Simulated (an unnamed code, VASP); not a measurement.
Two plane-wave programs on AlGaN2

```
Al Ga N
1.0
     3.30217    0.00000    0.00000
    -1.65108    2.85976    0.00000
     0.00000    0.00000    5.04531
Al Ga N
1 1 2
Direct
  0.00000 0.00000 0.99485
  0.66667 0.33333 0.50605
  0.66667 0.33333 0.11346
  0.00000 0.00000 0.62203
```

Alike in both runs: task single point; functional PBE; k mesh 12 × 12 × 6; occupations gaussian, width 0.02 eV; no spin polarisation.

|  | VASP | unnamed code |
| --- | --- | --- |
| version | VASP 6.6.1 | unnamed code |
| potentials or method | VASP PAW PBE potentials, release 64 (Al, Ga_d, N) | scalar-relativistic, plane waves, PAW |
| plane-wave cutoff (eV) | 520 | 420 |
| valence electrons in the cell | 26 | 26 |

|  | VASP | unnamed code | unnamed code less VASP |
| --- | --- | --- | --- |
| gap on the k mesh at the Fermi level (eV) | 2.11 | 2.11 | 0.000 |
| least direct gap on the mesh (eV) | 2.11 | 2.11 | 0.000 |
| pressure (GPa) | -9.5 | -9.5 | +0.04 |
| largest component of the traceless stress (GPa) | 11.01 | 10.94 | -0.078 |
| rms of the force components (eV/Å) | 0.382 | 0.378 | -0.0036 |

Atom by atom the forces differ by 0.008 eV/Å (rms over components). With one functional, cell and mesh, what is left measures potentials, basis and numerics.

Caveats: forces of over 1 eV/Å show positions far from the minimum, so gaps and moduli don't describe the material at rest.

Time and hardware:

|  | VASP | unnamed code |
| --- | --- | --- |
| wall time | not given | 7.3 s |
| run on | 1 core | 1 thread |
| processor | Intel Xeon 6975P-C (Granite Rapids) | not recorded |
| launch command | `mpirun -np 1 vasp_std > vasp.out` | `dft run input.yaml --threads 1 --pin off --max-ram 1331MiB --backend cpu --events-out ev --progress --plain --runs-dir out` |

Each run was timed once on a host shared with other jobs, which can slow it. A run may also have computed things that aren't shown. The unnamed code was a development build.
